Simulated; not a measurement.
# NbTe2 (P-3m1): equation of state

How stiff is NbTe2 in PBE, and what volume does it want? The cell is scaled to several volumes.

All numbers are computed with an electronic-structure code; they aren't measurements. Logs are shortened: lines on timing, memory, paths and dates and some standing lists are left out, and cuts for length are marked.

### Step 1. Starting point

The structure is trigonal, space group P-3m1 (No. 164). The conventional cell has a = 3.720 Å, b = 3.720 Å, c = 7.148 Å, α = 90.00°, β = 90.00°, γ = 120.00°. Around Te (site symmetry 3m) lie 3 Nb at 2.81 Å. Nb (site symmetry -3m) has 6 Te at 2.81 Å as nearest neighbours.

Measurements of this composition are mostly on another form, of space group No. 12.

### Step 2. Equation of state, PBE

Potentials or basis: all-electron LAPW, scalar-relativistic.

This step only gathers the single runs of the series.

What came out:

```
Equilibrium volume                        : 28.44 Å³/atom
Bulk modulus at fixed shape and positions : 75 GPa
Pressure derivative of the bulk modulus   : 4.4
```

Energy against volume, from the lowest point:
```csv
volume (Å³/atom),energy (meV/atom)
26.849,23.15
27.421,9.11
27.992,1.62
28.563,0.00
29.134,3.64
29.706,12.02
30.277,24.64
```

Caveat: the cell was scaled at fixed shape and fractional positions, which overstates the stiffness of a crystal with free parameters, most of all of layers and chains; this functional lacks dispersion, which binds the layers, so the pressure and a relaxed spacing across them are unreliable. Spin-orbit coupling is left out, which matters for the levels of Te.

Run time: the PBE equation of state behind this (3 atoms in its input) took 3.9 min of wall time on 2 threads of Intel Xeon at 2.5 GHz (Skylake/Cascade Lake). The host was shared, and the program was a development build.
